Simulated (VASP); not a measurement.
# GaAs (P6_3mc) in VASP: notebook

Runs on GaAs. Level: PBE. Tasks: relaxation of cell and atoms, single point.

Program: VASP 6.6.1. These are calculated values, not measurements. Logs are shortened: lines on timing, memory, paths and dates and some standing lists are left out, and cuts for length are marked.

## 1. The crystal as given

The structure is hexagonal, space group P6_3mc (No. 186). Conventional cell: a = 3.994 Å, b = 3.994 Å, c = 6.586 Å, α = 90.00°, β = 90.00°, γ = 120.00°. Around Ga (site symmetry 3m) lie 4 As at 2.45 to 2.46 Å. As (site symmetry 3m) has 4 Ga at 2.45 to 2.46 Å as nearest neighbours.

Measurements of this composition are mostly on another form, of space group No. 216.

## 2. Relaxation of cell and atoms, PBE

The input, INCAR:

```
SYSTEM = GaAs
ALGO = Fast
EDIFF = 1E-7
EDIFFG = -0.005
ENCUT = 600
GGA = PE
IBRION = 2
ISIF = 3
ISMEAR = 0
LASPH = .True.
LCHARG = .False.
LREAL = .False.
LWAVE = .False.
NELM = 100
NSW = 100
PREC = Accurate
SIGMA = 0.02
```

The input, KPOINTS:

```
k-points
0
Gamma
  12 12 6
  0 0 0
```

The input, POSCAR:

```
GaAs
1.0
    3.9935904432      0.0000000000      0.0000000000
   -1.9967952216      3.4585507761      0.0000000000
    0.0000000000      0.0000000000      6.5861091900
Ga As
2 2
Direct
    0.3333333300      0.6666666700      0.9999841000
    0.6666666700      0.3333333300      0.4999841000
    0.3333333300      0.6666666700      0.3740159000
    0.6666666700      0.3333333300      0.8740159000
```

Potentials or basis: VASP PAW PBE potentials, release 64 (Ga_d, As).

Launch:

```sh
$ cat potpaw_PBE.64/Ga_d/POTCAR potpaw_PBE.64/As/POTCAR > POTCAR
$ mpirun -np 1 vasp_std > vasp.out
```

OUTCAR:

```text
SYSTEM = GaAs
   EDIFF = 1E-7
   EDIFFG = -0.005
   ENCUT = 600
   GGA = PE
   IBRION = 2
   ISIF = 3
   ISMEAR = 0
   LASPH = .True.
   LREAL = .False.
   NELM = 100
   NSW = 100
   PREC = Accurate

 ion  position               nearest neighbor table
   1  0.333  0.667  1.000-   4 2.45   4 2.45   4 2.45   3 2.46
   2  0.667  0.333  0.500-   3 2.45   3 2.45   3 2.45   4 2.46
   3  0.333  0.667  0.374-   2 2.45   2 2.45   2 2.45   1 2.46
   4  0.667  0.333  0.874-   1 2.45   1 2.45   1 2.45   2 2.46

  LATTYP: Found a hexagonal cell.
 ALAT       =     3.9935904432
 C/A-ratio  =     1.6491699096

  Lattice vectors:

 A1 = (   3.9935904432,   0.0000000000,   0.0000000000)
 A2 = (  -1.9967952216,   3.4585507761,   0.0000000000)
 A3 = (   0.0000000000,   0.0000000000,   6.5861091900)

Analysis of symmetry for initial positions (statically):
=====================================================================
 Subroutine PRICEL returns:
 Original cell was already a primitive cell.

 Routine SETGRP: Setting up the symmetry group for a
 hexagonal supercell.

 Subroutine GETGRP returns: Found 12 space group operations
 (whereof  6 operations were pure point group operations)
 out of a pool of 24 trial point group operations.

The static configuration has the point symmetry C_3v.
 The point group associated with its full space group is C_6v.

Analysis of symmetry for dynamics (positions and initial velocities):
=====================================================================
 Subroutine PRICEL returns:
 Original cell was already a primitive cell.

 Routine SETGRP: Setting up the symmetry group for a
 hexagonal supercell.

 Subroutine GETGRP returns: Found 12 space group operations
 (whereof  6 operations were pure point group operations)
 out of a pool of 24 trial point group operations.

The dynamic configuration has the point symmetry C_3v.
 The point group associated with its full space group is C_6v.

 Subroutine INISYM returns: Found 12 space group operations
 (whereof  6 operations are pure point group operations),
 and found     1 'primitive' translations

----------------------------------------------------------------------------------------

                                     Primitive cell

  volume of cell :      90.9676

  direct lattice vectors                    reciprocal lattice vectors
     3.993590443  0.000000000  0.000000000     0.250401240  0.144569223  0.000000000
    -1.996795222  3.458550776  0.000000000     0.000000000  0.289138447  0.000000000
[... 98 lines left out ...]
   TEBEG  =    0.0;   TEEND  =   0.0 temperature during run
   PSTRESS=    0.0 pullay stress
   NELECT =      36.0000    total number of electrons
   NUPDOWN=      -1.0000    fix difference up-down
   EMIN   =  10.00;   EMAX   =-10.00  energy-range for DOS
   EFERMI =   0.00;   METHOD = LEGACY
   ISMEAR =     0;   SIGMA  =   0.02  broadening in eV -4-tet -1-fermi 0-gaus
   EFERMI_NEDOS =   21; number of points for ismear=-14 and -15
   IALGO  =     68    algorithm
   IMIX   =      4    mixing-type and parameters
     AMIX     =   0.40;   BMIX     =  1.00
     AMIX_MAG =   1.60;   BMIX_MAG =  1.00
  volume/ion in A,a.u.               =      22.74       153.47
  Fermi-wavevector in a.u.,A,eV,Ry     =   1.201933  2.271323 19.655549  1.444642
  Thomas-Fermi vector in A             =   2.337728
   LORBIT       =      0    0 simple, 1 ext, 2 COOP (PROOUT), +10 PAW based schemes
   GGA     = PE    functional components
   LHFCALC =     F    Hartree Fock is set to
   AEXX    =    0.0000 exact exchange contribution
   IVDW    =     0    specifies the selected vdW correction
   LEPSILON=     F    determine dielectric tensor
   LRPA    =     F    only Hartree local field effects (RPA)
 conjugate gradient relaxation of ions
 non-spin polarized calculation
 RMM-DIIS sequential band-by-band and
 Gauss-broadening in eV      SIGMA  =   0.02
  energy-cutoff  :      600.00
  volume of cell :       90.97
 maximum number of plane-waves:      3056
 NGX is ok and might be reduce to    32
   NGX = 15   NGY = 15   NGZ = 27

--------------------------------------- Ionic step        1  -------------------------------------------

 number of electron      35.9999993 magnetization

 Free energy of the ion-electron system (eV)
  ---------------------------------------------------
  ext. energy  EPLUGINS =         0.00000000
  ---------------------------------------------------
  free energy    TOTEN  =       -16.46867406 eV

  energy without entropy =      -16.46867406  energy(sigma->0) =      -16.46867406

------------------------ aborting loop because EDIFF is reached ----------------------------------------

  FORCE on cell =-STRESS in cart. coord.  units (eV):
  Direction    XX          YY          ZZ          XY          YZ          ZX
  --------------------------------------------------------------------------------------
  -------------------------------------------------------------------------------------
  Total        1.6771393      1.6771393      1.6477494      0.0000000      0.0000000      0.0000000
  in kB       29.5388180     29.5388180     29.0211849      0.0000000      0.0000000      0.0000000
  external PRESSURE =      29.3662736 kB  Pullay stress =       0.0000000 kB
[... 215 lines left out ...]
--------------------------------------- Ionic step        7  -------------------------------------------

 number of electron      35.9999996 magnetization

 Free energy of the ion-electron system (eV)
  ---------------------------------------------------
  ext. energy  EPLUGINS =         0.00000000
  ---------------------------------------------------
  free energy    TOTEN  =       -16.50439574 eV

  energy without entropy =      -16.50439574  energy(sigma->0) =      -16.50439574

 E-fermi :   3.6412     XC(G=0):  -9.3581

 val. band max:        3.5623127518   @ k =   0.0000   0.0000   0.0000
 cond. band min:       3.7188647183   @ k =   0.0000   0.0000   0.0000
 fundamental gap:      0.1565519665
 Fermi energy:         3.6411686761

 k-point     1 :       0.0000    0.0000    0.0000
  band No.  band energies     occupation
      1     -11.3218      2.00000
      2     -11.2580      2.00000
      3     -11.2554      2.00000
      4     -11.2554      2.00000
      5     -11.2449      2.00000
      6     -11.2449      2.00000
[... 589 lines left out ...]
     21       7.2700      0.00000
     22       8.3528      0.00000

 [... further k-points ...]
[... 5 lines left out ...]
  --------------------------------------------------------------------------------------
  -------------------------------------------------------------------------------------
  Total        0.0161608      0.0161608     -0.0091310      0.0000000      0.0000000      0.0000000
  in kB        0.2724961      0.2724961     -0.1539631      0.0000000      0.0000000      0.0000000
  external PRESSURE =       0.1303431 kB  Pullay stress =       0.0000000 kB
[... 19 lines left out ...]
  FREE ENERGIE OF THE ION-ELECTRON SYSTEM (eV)
  ---------------------------------------------------
  free  energy   TOTEN  =       -16.5043957367 eV

  energy  without entropy=      -16.5043957367  energy(sigma->0) =      -16.50439574

 reached required accuracy - stopping structural energy minimisation
```

OSZICAR:

```text
N       E                     dE             d eps       ncg     rms          rms(c)
DAV:   1     0.254820873516E+03    0.25482E+03   -0.19117E+04  3350   0.254E+03
DAV:   2     0.120520095819E+02   -0.24277E+03   -0.23734E+03  3626   0.510E+02
DAV:   3    -0.158675488766E+02   -0.27920E+02   -0.27387E+02  3980   0.134E+02
DAV:   4    -0.167764046439E+02   -0.90886E+00   -0.90756E+00  4102   0.254E+01
[... 70 lines left out ...]
RMM:   4    -0.165043959011E+02   -0.42955E-08   -0.15151E-05  4613   0.292E-02    0.215E-03
RMM:   5    -0.165043959916E+02   -0.90516E-07   -0.12791E-06  3584   0.978E-03    0.199E-03
RMM:   6    -0.165043958569E+02    0.13473E-06   -0.48133E-07  2784   0.637E-03    0.876E-04
RMM:   7    -0.165043957470E+02    0.10991E-06   -0.11326E-07  1972   0.449E-03    0.403E-04
RMM:   8    -0.165043957367E+02    0.10288E-07   -0.58973E-08  1969   0.237E-03
   7 F= -.16504396E+02 E0= -.16504396E+02  d E =-.230753E-04
```

Wall time 5.3 min (1 thread of Intel Xeon 6975P-C (Granite Rapids), shared host); peak memory 0.35 GiB.

What came out:

| Property | Result |
| --- | --- |
| Free energy | -16.5044 eV |
| Relaxed volume | 23.75 Å³/atom |
| Relaxed cell | a = 4.052 Å, b = 4.052 Å, c = 6.682 Å, α = 90.00°, β = 90.00°, γ = 120.00° |
| Space group after relaxing (to 0.05 Å) | P6_3mc (No. 186) |
| Energy gained by relaxing | 8.9 meV/atom |
| Ionic steps | 7 |
| Pressure after relaxing | 0.0 GPa |
| Band gap on the k mesh | 0.16 eV, direct |

Step by step:
```
step  energy change (eV)  largest force (eV/Å)  pressure (GPa)  volume (Å³)
   1              0.0000                0.0128            2.94        90.97
   2             -0.0312                0.0190           -0.92        96.57
   3             -0.0357                0.0107            0.01        95.03
   4             -0.0357                0.0115           -0.04        95.11
   5             -0.0357                0.0012           -0.03        95.03
   6             -0.0357                0.0057            0.10        94.98
   7             -0.0357                0.0004            0.01        95.02
```

Final structure:
```cif
data_structure
_symmetry_space_group_name_H-M 'P 1'
_symmetry_Int_Tables_number 1
_cell_length_a 4.0522
_cell_length_b 4.0522
_cell_length_c 6.6819
_cell_angle_alpha 90.000
_cell_angle_beta 90.000
_cell_angle_gamma 120.000
_cell_volume 95.02
loop_
_atom_site_label
_atom_site_type_symbol
_atom_site_fract_x
_atom_site_fract_y
_atom_site_fract_z
_atom_site_occupancy
Ga1 Ga 0.33333 0.66667 0.99996 1
Ga2 Ga 0.66667 0.33333 0.49996 1
As1 As 0.33333 0.66667 0.37404 1
As2 As 0.66667 0.33333 0.87404 1
```

Levels at points of the mesh, in eV from the valence-band top:
```csv
k point,band 16,band 17,band 18,band 19,band 20,band 21
"(0.00, 0.00, 0.00)",-0.18,0.00,0.00,0.16,0.61,3.48
"(0.50, 0.00, 0.00)",-2.57,-2.26,-1.15,1.36,2.16,3.78
"(0.00, 0.00, 0.50)",-0.67,-0.67,-0.67,1.30,1.30,4.27
"(0.50, 0.00, 0.50)",-2.10,-1.97,-1.97,1.25,1.25,2.95
```

As with any semilocal functional, this PBE gap is likely too small.

## 3. Single point, PBE

This run uses another cell than the first one, of 23.69 Å³/atom, 1.042 times its volume.

The input, INCAR:

```
PREC     = Accurate       # precision mode
ENCUT    = 520            # plane-wave cutoff, eV
EDIFF    = 1E-7           # SCF threshold, eV
ISMEAR   = 0              # smearing method
SIGMA    = 0.02           # smearing width, eV
LREAL    = F              # projectors in reciprocal space
LASPH    = T              # aspherical terms in the spheres
NELM     = 100            # most SCF steps
ALGO     = Fast           # electronic algorithm
ISIF     = 2              # what is computed and relaxed
LWAVE    = F              # write WAVECAR
LCHARG   = F              # write CHGCAR
GGA      = PE             # functional
NBANDS   = 26             # bands
```

The input, KPOINTS:

```
regular mesh
0
Gamma
  12 12 6
```

The input, POSCAR:

```
GaAs
1.0
    4.0492017750      0.0000000000      0.0000000000
   -2.0246008875      3.5067116022      0.0000000000
    0.0000000000      0.0000000000      6.6729782193
Ga As
2 2
Direct
    0.3333333333      0.6666666667      0.9999088536
    0.6666666667      0.3333333333      0.4999088536
    0.3333333333      0.6666666667      0.3740911464
    0.6666666667      0.3333333333      0.8740911464
```

Potentials or basis: VASP PAW PBE potentials, release 64 (Ga_d, As).

Launch:

```sh
$ cat potpaw_PBE.64/Ga_d/POTCAR potpaw_PBE.64/As/POTCAR > POTCAR
$ mpirun -np 1 vasp_std > vasp.out
```

It took 3.5 min on 1 thread of Intel Xeon 6975P-C (Granite Rapids), shared host; peak memory 0.31 GiB.

The run converged. Its results:

```yaml
Free_energy: -16.5051 eV
Pressure: 0.2 GPa
Band_gap_on_the_k_mesh: 0.18 eV, direct
```

Forces in eV/Å, atoms in the order of the input:
```
Ga   0.000  0.000  0.003
Ga   0.000  0.000  0.003
As   0.000  0.000 -0.003
As   0.000  0.000 -0.003
```

Levels at points of the mesh, in eV from the valence-band top:
```tsv
k point	band 15	band 16	band 17	band 18	band 19	band 20	band 21	band 22
(0.00, 0.00, 0.00)	-1.18	-0.17	0.00	0.00	0.18	0.61	3.48	3.48
(0.50, 0.00, 0.00)	-3.90	-2.58	-2.27	-1.16	1.36	2.17	3.79	4.54
(0.00, 0.00, 0.50)	-0.67	-0.67	-0.67	-0.67	1.31	1.31	4.27	4.27
(0.50, 0.00, 0.50)	-2.10	-2.10	-1.98	-1.98	1.26	1.26	2.95	2.95
```
